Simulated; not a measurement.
A plane-wave DFT run (scalar-relativistic PAW potentials unless the input names others): input and command.

```yaml
crystal:
  lattice:
    - [-3.3244737386, 3.3244737386, 2.6222854327]
    - [3.3244737386, -3.3244737386, 2.6222854327]
    - [3.3244737386, 3.3244737386, -2.6222854327]
  atoms:
    - { symbol: Hf, position: [0.8431026419, 0.6568973581, 0.5] }
    - { symbol: Hf, position: [0.3431026419, 0.8431026419, 0.1862052838] }
    - { symbol: Hf, position: [0.1568973581, 0.3431026419, 0.5] }
    - { symbol: Hf, position: [0.6568973581, 0.1568973581, 0.8137947162] }
    - { symbol: Si, position: [0.75, 0.75, 0.0] }
    - { symbol: Si, position: [0.25, 0.25, 0.0] }
basis:
  ecutwfc: 420
kpoints:
  mp_grid: { grid: [10, 10, 10] }
hamiltonian:
  xc: pbe
scf:
  occupations: { method: fixed }
  max_iter: 75
output:
  forces: true
  eigenvalues: true
  stress: true
```

```bash
dft run input.yaml --threads 1 --pin off --max-ram 2560MiB --backend cpu --events-out ev --progress --plain --runs-dir out
```

Abridged log:
```
Pseudopotentials: kind: paw
Pseudopotential: Hf, paw, valence charge 26, recommended cutoff 420 eV (normal)
Pseudopotential: Si, paw, valence charge 4, recommended cutoff 420 eV (normal)
Functional definition: PBE
Crystal: 6 atoms, lattice volume = 115.927 Å³
Basis set: ecut = 420 eV, 2225 PW (Γ), exchange–correlation on 72×72×72 points (8 copies of the dense FFT grid, shifted against one another)
Bands: 68, of which v1, the nominal top of the filled ones, is band 56 counted from 1 (55 counted from 0)
Symmetry: 16 space group operations
Space group: I4/mcm (ITA 140), of the structure as read, at distance tolerance 4.9e-5 Å
k-points: 102 of 1000
Initial density: superposition of atomic densities (neutral atoms: chi_scale 0, normalization atom), corrected by the library's trained network
Initial wavefunctions: pseudopotential atomic-orbital guess
Functional: x = pbe(κ = 0.804, μ = 0.21951497), c = pbe(β = 0.06672455)
SCF iter   1: F=—  HF=-64161.417955 eV  |F-HF|=—  |Δ(HF+E_count)|=         —  Δρ=4.19e-3  dr2=4.01e-2  ethr=1.77e-3  ⟨swp⟩=4.8  Hψ=20555  notcnv=0  defer=993
SCF iter   2: F=—  HF=-64161.411235 eV  |F-HF|=—  |Δ(HF+E_count)|=   6.72e-3  Δρ=2.08e-3  dr2=7.58e-3  ethr=3.58e-5  ⟨swp⟩=2.0  Hψ=9399  notcnv=0  defer=1019
SCF iter   3: F=—  HF=-64161.410081 eV  |F-HF|=—  |Δ(HF+E_count)|=   1.15e-3  Δρ=4.56e-4  dr2=2.20e-4  ethr=6.77e-6  ⟨swp⟩=2.0  Hψ=7738  notcnv=0  defer=1020
SCF iter   4: F=—  HF=-64161.410056 eV  |F-HF|=—  |Δ(HF+E_count)|=   2.45e-5  Δρ=2.90e-4  dr2=7.58e-5  ethr=1.97e-7  ⟨swp⟩=2.0  Hψ=12045  notcnv=0  defer=856
SCF iter   5: F=—  HF=-64161.410011 eV  |F-HF|=—  |Δ(HF+E_count)|=   4.55e-5  Δρ=1.34e-4  dr2=5.01e-5  ethr=6.77e-8  ⟨swp⟩=2.0  Hψ=12020  notcnv=0  defer=630
SCF iter   6: F=—  HF=-64161.410005 eV  |F-HF|=—  |Δ(HF+E_count)|=   5.11e-6  Δρ=5.44e-5  dr2=7.69e-6  ethr=4.47e-8  ⟨swp⟩=2.0  Hψ=7304  notcnv=0  defer=630
SCF iter   7: F=—  HF=-64161.410004 eV  |F-HF|=—  |Δ(HF+E_count)|=   9.99e-7  Δρ=3.01e-5  dr2=2.60e-6  ethr=6.86e-9  ⟨swp⟩=2.0  Hψ=7421  notcnv=0  defer=630
SCF iter   8: F=—  HF=-64161.410004 eV  |F-HF|=—  |Δ(HF+E_count)|=   4.39e-7  Δρ=1.90e-5  dr2=1.04e-6  ethr=2.33e-9  ⟨swp⟩=1.4  Hψ=6427  notcnv=0  defer=630
SCF iter   9: F=—  HF=-64161.410004 eV  |F-HF|=—  |Δ(HF+E_count)|=   1.62e-7  Δρ=1.27e-5  dr2=4.50e-7  ethr=9.27e-10  ⟨swp⟩=1.1  Hψ=6324  notcnv=0  defer=630
SCF iter  10: F=-64161.410004 eV  HF=-64161.410004 eV  |F-HF|=3.23e-8  |Δ(HF+E_count)|=   1.10e-7  Δρ=4.11e-6  dr2=4.49e-8  ethr=8.93e-11  ⟨swp⟩=9.9  Hψ=35489  notcnv=0
SCF 1 converged in 10 iterations: F = -64161.410004 eV  dr2 = 4.49e-8
SCF converged after 10 iterations
Free energy (F): -64161.410004 eV
Harris-Foulkes:  -64161.410004 eV  (|F-HF|=3.23e-8)
Internal energy: -64161.410004 eV  (E = F + TS)
E sigma→0 (E₀):  -64161.410004 eV
Fermi energy:    18.054051 eV
--- Forces (eV/Å), atoms counted from 1 ---
  atom   1  Hf    -0.02909112     0.02909112     0.00000000
  atom   2  Hf     0.02909112     0.02909112     0.00000000
  atom   3  Hf     0.02909112    -0.02909112     0.00000000
  atom   4  Hf    -0.02909112    -0.02909112     0.00000000
  atom   5  Si     0.00000000     0.00000000     0.00000000
  atom   6  Si     0.00000000     0.00000000     0.00000000
--- Stress (GPa, compression-positive) ---
       -3.489560       0.000000       0.000000
        0.000000      -3.489560       0.000000
        0.000000       0.000000      -4.647882
  P = ⅓ Tr σ = -3.8757 GPa (-38.757 kbar)
```

Problem. What should be changed?

Solution. The fault is fixed occupations on a metal: they fill the same number of bands at every k-point, while the true filling differs from point to point (scf.occupations: {"method": "gaussian", "width": 0.1} → {"method": "fixed"}, the first being the value of the sound run). Setting it back cures it. The log, from which this was withheld above, says: «WARN: a fill by count may have filled part of one level: at k-index 97 the highest filled band, 18.054051 eV, and the lowest empty band, 18.054051 eV, stand 1.066e-14 eV apart, within the solve's uncertainty, 3.162e-4 eV. If they are one level, whatever splits it, however little, can move the result. A smearing (`scf.occupations.method` with a `width`) well over the split that the run's distortions make …» The run converged all the same, with an energy at zero smearing 8.28 meV/atom above the reference's, pressure -3.88 GPa, largest force 0.041 eV/Å, no gap on the mesh, so convergence alone doesn't show that an input is right. A reference run on usual settings, whose relaxation ended at this geometry, converged, and the end of its own relaxation has pressure -3.91 GPa, largest force 0.010 eV/Å, no gap on the mesh (its cell was held, or driven to that pressure on purpose).

Run times: of two timed runs behind this (inputs of 6 atoms), the shorter took 44 s of wall time and the longer 82 s, on one thread (processor not recorded). Among them: PBE fixed-volume relaxation, 82 s. The program was a development build.
